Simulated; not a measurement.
Theory: DFT PBE, scalar-relativistic, plane waves, PAW. Settings: cutoff 420 eV, Γ-centred meshes spaced at most about 0.3 Å⁻¹, and about 0.25 Å⁻¹ or finer for metals (2π included), Gaussian smearing. No spin polarisation.

All energies are static (0 K, no zero-point motion).

Two relaxed structures of TaSb2:

A.

```
CELL_PARAMETERS angstrom
-2.79884 2.79884 4.64354
2.79884 -2.79884 4.64354
2.79884 2.79884 -4.64354
ATOMIC_POSITIONS crystal
Ta 0.00000 0.00000 0.00000
Ta 0.75000 0.25000 0.50000
Sb 0.30530 0.30530 0.00000
Sb 0.05530 0.55531 0.50000
Sb 0.44470 0.94469 0.50000
Sb 0.69469 0.69469 0.00000
```

B.

```
CELL_PARAMETERS angstrom
-1.79920 1.79920 5.20308
1.79920 -1.79920 5.20308
1.79920 1.79920 -5.20308
ATOMIC_POSITIONS crystal
Ta 0.00000 0.00000 0.00000
Sb 0.64572 0.64572 0.00000
Sb 0.35428 0.35428 0.00000
```

Task: Which is lower in energy, and by how much?

Result: B is lower, by 100 meV/atom. A has space group I4_1/amd (No. 141), 24.3 Å³/atom and no gap on its mesh; B has space group I4/mmm (No. 139), 22.5 Å³/atom and no gap. Counting Sb atoms around Ta (those within 1.25 times the shortest such distance or 1.15 times the sum of covalent radii, 1.27 where that leaves under three; a plus sign parts nearer from farther groups), A has Ta 6 and B has Ta 8+2. B holds Sb–Sb pairs (shortest 3.03 Å); in A the shortest Sb–Sb distance is 3.08 Å, near bonding range too. The denser one is the lower, and pressure would at first widen the difference. Even the lower one lies +0.15 eV/atom against the reference forms of the elements (uncorrected), so neither is stable at this level. In A, Ta has 6 Sb at 2.84–2.85 Å; Sb has 3 Ta at 2.84–2.85 Å and 2 Sb at 3.08 Å. In B, around Ta lie 8 Sb at 2.96 Å, 4 Ta at 3.60 Å and 2 Sb at 3.69 Å; Sb is surrounded by 4 Ta at 2.96 Å, 1 Sb at 3.03 Å, 4 Sb at 3.34 Å, 4 Sb at 3.60 Å and 1 Ta at 3.69 Å. Both come from invented guesses. The lowest form computed isn't among them: it has space group C2/m (No. 12), 23.0 Å³/atom, is reached from a Materials Project cell and lies 292 meV/atom below the best shown.

These runs have no spin–orbit coupling, which can matter for Sb and Ta. Cells relaxed within their symmetry can be saddle points. Some candidate types were left out of the draw beforehand, so a known form may be missing.
